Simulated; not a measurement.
## Calculated electric field gradients for KAlH4

The cell is an entry of the Crystallography Open Database (COD; perhaps a calculated or model structure) whose atoms were relaxed with PBE, the cell held.

```
K Al H
1.0
    -2.72100    2.72100    6.33050
     2.72100   -2.72100    6.33050
     2.72100    2.72100   -6.33050
K Al H
2 2 8
Direct
  0.75000 0.25000 0.50000
  0.00000 0.00000 0.00000
  0.25000 0.75000 0.50000
  0.50000 0.50000 0.00000
  0.27319 0.90841 0.82596
  0.65841 0.33245 0.13522
  0.08245 0.44723 0.17404
  0.19723 0.52319 0.86478
  0.47681 0.34159 0.67404
  0.09159 0.91755 0.36478
  0.66755 0.80277 0.32596
  0.55277 0.72681 0.63522
```

Atoms are numbered from 1 in the order listed; like atoms form one site, named after its first atom.

All values are calculated (DFT, PBE, plane waves and PAW, scalar-relativistic, 420 eV cutoff, Γ-centred 7×7×7 k-points, Fermi–Dirac smearing 0.02 eV), not measured.

V_zz is the principal component of the electric field gradient with the largest magnitude, η = (V_xx − V_yy)/V_zz and C_Q = eQV_zz/h. Directions are in the Cartesian axes of the cell vectors above, for the atom listed; none is given where the gradient is under 0.02 or η is above 0.95.

(1) Give the quadrupolar parameters of the distinct sites.

Answers

(1) 

```
site  first atom                              first shell  V_zz (10²¹ V/m²)     η  direction of V_zz (x, y, z)
   K           1                       8 H at 2.74–2.80 Å             -0.19  0.00               0.00 0.00 1.00
  Al           3                            4 H at 1.64 Å              0.58  0.00               0.00 0.00 1.00
   H           5  1 Al at 1.64 Å; also 2 K at 2.74–2.80 Å              0.93  0.10              0.77 0.31 -0.56
```

An axis of threefold or higher order runs through K and Al, so V_zz lies along it and η is zero. At H V_zz points along its bond to Al (within 1°).

The relaxation (4 steps) took 36 s of wall time (36 s of CPU time) and 0.56 GiB at its peak, on 1 thread of Arm Neoverse V2 (aarch64; 8 cores open to the job, memory cap 2.5 GiB, no GPU), a shared host with a load of 0.3 a core.
